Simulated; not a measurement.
Calculated with an electronic-structure code: K4BeP2, settings compared

Run with:

```bash
dft run input.yaml --threads 1 --pin off --max-ram 2560MiB --backend cpu --events-out ev --progress --plain --runs-dir out
```

Input:

```yaml
crystal:
  lattice:
    - [5.543941, 0.0, 0.0]
    - [-2.771971, 4.801194, 0.0]
    - [0.0, -3.200793, 8.311278]
  atoms:
    - { symbol: P, position: [0.07885, 0.1577, 0.23655] }
    - { symbol: P, position: [0.92115, 0.8423, 0.76345] }
    - { symbol: K, position: [0.37662, 0.75324, 0.12986] }
    - { symbol: K, position: [0.62338, 0.24676, 0.87014] }
    - { symbol: K, position: [0.20862, 0.41724, 0.62586] }
    - { symbol: K, position: [0.79138, 0.58276, 0.37414] }
    - { symbol: Be, position: [0.0, 0.0, 0.0] }
  symmetry: { tolerance: 0.0003 }
kpoints:
  mp_grid: { grid: [4, 4, 4], shift: [0, 0, 0] }
magnetization:
  spin_polarized: false
scf:
  occupations: { method: fermi_dirac, width: 0.0123 }
hamiltonian:
  pseudopotentials: { kind: paw }
  xc: r2scan
basis:
  ecutwfc: 500
output:
  forces: true
  stress: true
  eigenvalues: true
relax:
  max_steps: 40
  cell: {}
```

Origin of the cell: a database entry, scaled a little.

Output of this run (shortened):

```
Warning: crystal.lattice misses the space group found at crystal.symmetry.tolerance 3.0e-4 in a digit that the deck types, which is why this is a warning: making the lattice exact moves one o […]
Pseudopotentials: kind: paw
Pseudopotential: P, paw, valence charge 5, recommended cutoff 500 eV (meta_gga), P.paw
Pseudopotential: K, paw, valence charge 9, recommended cutoff 500 eV (meta_gga), K.paw
Pseudopotential: Be, paw, valence charge 2, recommended cutoff 500 eV (meta_gga), Be.paw
Functional definition: r2SCAN
  exchange = r2scan_x(k0 = k0, k1 = k1, a1 = a1)
  correlation = r2scan_c
Crystal: 7 atoms, lattice volume = 221.226 Å³
Basis set: ecut = 500 eV, 5617 PW (Γ), exchange–correlation on 180×180×288 points (64 copies of the dense FFT grid, shifted against one another)
Bands: 31, of which v1, the nominal top of the filled ones, is band 24 counted from 1 (23 counted from 0)
[… 12 lines left out …]
Initial density: superposition of atomic densities (neutral atoms: chi_scale 0, normalization atom), corrected by the library's trained network
Functional: x = r2scan, c = r2scan; τ floored in thin density (d = 2e-4 eV/Å³)
SCF iter   1: F=—  HF=-7785.164000 eV  Δρ=3.27e-3  dr2=3.44e-2  dr2_τ=3.37e-2
SCF iter   2: F=—  HF=-7785.208113 eV  Δρ=1.71e-3  dr2=6.58e-3  dr2_τ=2.61e-4  defer=30
SCF iter   3: F=—  HF=-7785.207914 eV  Δρ=8.39e-4  dr2=1.20e-3  dr2_τ=4.48e-5  defer=30
SCF iter   4: F=—  HF=-7785.208062 eV  Δρ=1.33e-4  dr2=8.80e-5  dr2_τ=5.44e-6  defer=30
SCF iter   5: F=—  HF=-7785.208207 eV  Δρ=2.73e-5  dr2=3.82e-6  dr2_τ=1.20e-7  defer=30
SCF iter   6: F=—  HF=-7785.208208 eV  Δρ=6.06e-6  dr2=1.34e-7  dr2_τ=1.36e-8  defer=30
SCF iter   7: F=-7785.208208 eV  HF=-7785.208208 eV  Δρ=1.62e-6  dr2=9.22e-9  dr2_τ=6.52e-10
relax step   1: F+E_penalty+E_count = -7785.208208 eV  Δ(F+E_penalty+E_count) = +0.000e0 eV  max|allowed force component| = 2.222e-1 eV/Å  Δτ_max = 0.0000 Å  P = +0.503 GPa  Ω = 221.226 Å³  ( […]
relax step   2: F+E_penalty+E_count = -7785.214468 eV  Δ(F+E_penalty+E_count) = -6.260e-3 eV  max|allowed force component| = 9.784e-2 eV/Å  Δτ_max = 0.0026 Å  P = +0.227 GPa  Ω = 223.341 Å³ […]
relax step   3: F+E_penalty+E_count = -7785.216070 eV  Δ(F+E_penalty+E_count) = -1.602e-3 eV  max|allowed force component| = 4.754e-3 eV/Å  Δτ_max = 0.0031 Å  P = +0.008 GPa  Ω = 225.162 Å³ […]
relax step   4: F+E_penalty+E_count = -7785.216323 eV  Δ(F+E_penalty+E_count) = -2.527e-4 eV  max|allowed force component| = 4.561e-3 eV/Å  Δτ_max = 0.0000 Å  P = +0.008 GPa  Ω = 225.162 Å³  stress off target by 1.44e-2 GPa […]
SCF 4 converged in 6 iterations: F = -7785.216323 eV  dr2 = 1.91e-11
basis re-selected at this cell: Δ(F+E_penalty+E_count) = -2.527e-4 eV, ΔP = +0.000 GPa vs the last step (what re-selecting the basis moved, of the pressure what is left beyond the Pulay corre […]
SCF converged after 6 iterations
Free energy (F): -7785.216323 eV
Harris-Foulkes:  -7785.216323 eV  (|F-HF|=1.18e-11)
Internal energy: -7785.216323 eV  (E = F + TS)
E sigma→0 (E₀):  -7785.216323 eV
Fermi energy:    3.978356 eV
--- Per-component energies (eV) ---
  E_band       = -490.806041
  E_kinetic    = 1173.055503
  E_local      = -2674.221552  (includes V_loc(G=0)·N_el)
  E_nonlocal   = 122.230307
  E_hartree    = 925.084892
  E_xc         = -670.168425
  E_vxc        = -895.510584  (∫ρ·V_xc dr)
  E_paw        = -4364.173674  (= ΣΔE_a)
  E_vpaw       = -117.809124  (= ΣTr[D̂ρ^β])
  E_aug_tail   = -0.000008  (compensation charges beyond the density's cutoff)
  E_vtau       = 51.279598  (kinetic-family band-sum trace: ∫τ·v_τ [+ j·A + Jᵃ·Aᵃ] dr)
  E_ewald      = -2296.044914
  E_core_change = -0.978452  (= ΣΔE_core)
  E_smearing   = -0.000000  (= −TS)
  Σ components = -7785.216323   (vs F -7785.216323, Δ=0.00e0)
--- Forces (eV/Å), atoms counted from 1 ---
  atom   1  P     -0.000000     0.000000     0.004561
  atom   2  P      0.000000    -0.000000    -0.004561
  atom   3  K     -0.000000     0.000000     0.000398
  atom   4  K      0.000000    -0.000000    -0.000398
  atom   5  K     -0.000000     0.000000     0.001660
  atom   6  K      0.000000    -0.000000    -0.001660
  atom   7  Be     0.000000    -0.000000     0.000000
  max |Σ_I F_I| component: 9.25e-18 eV/Å
--- Stress (GPa, compression-positive) ---
        0.004487       0.000000      -0.000000
        0.000000       0.004487       0.000000
       -0.000000       0.000000       0.014376
  P = ⅓ Tr σ = 0.0078 GPa (0.078 kbar)
--- Relaxed structure (3 steps of the walk, 3 accepted, 1 SCFs on fresh bases) ---
  F+E_penalty+E_count = -7785.216323 eV   max|allowed force component| = 4.561e-3 eV/Å   (the final SCF, on the basis selected at the relaxed cell)
  cell:  # Å, volume = 225.1620 Å³
    - [5.567096, 2.898e-7, 1.116e-7]
    - [-2.783548, 4.821246, -9.259e-7]
    - [-8.612e-10, -3.214163, 8.388942]
  atoms:
    - { symbol: P, position: [0.078873, 0.157747, 0.236620] }
    - { symbol: P, position: [0.921127, 0.842253, 0.763380] }
    - { symbol: K, position: [0.376556, 0.753112, 0.129668] }
    - { symbol: K, position: [0.623444, 0.246888, 0.870332] }
    - { symbol: K, position: [0.208444, 0.416888, 0.625332] }
    - { symbol: K, position: [0.791556, 0.583112, 0.374668] }
    - { symbol: Be, position: [0.0, 0.0, 0.0] }
```

The same input was run again with these changes:

1. `basis.ecutrho_ratio` default → 4; `scf.n_extra_bands` default → 8; `basis.xc_grid` default → 2
2. `scf.algorithm` default → direct_min
3. `hamiltonian.dispersion` default → d4
4. `crystal.symmetry` { tolerance: 0.0003 } → { detect: false }

```csv
run,end,SCF iterations,volume (Å³/atom),max force component (eV/Å),gap on mesh (eV),moment (μB),ΔE(σ→0) (meV/atom)
base,converged,23,32.17,0.005,1.55,–,0
1,converged,25,32.17,0.005,1.55,–,0.00
2,converged,23,32.17,0.005,1.55,–,0.00
3,converged,23,31.86,0.002,1.58,–,–
4,converged,23,32.17,0.008,1.55,–,0.00
```

Energies are compared only where functional, datasets, charge and starting cell are the same.

Caveats of the base run: the relaxation held the start's symmetry, so the end may be a saddle point.

Run 4: the displaced walk ended near the symmetry of the start; the program displaced the start to leave a saddle point.

The base run took 65 s of wall time on 1 CPU thread(s) of a shared host, from the program's own first density.
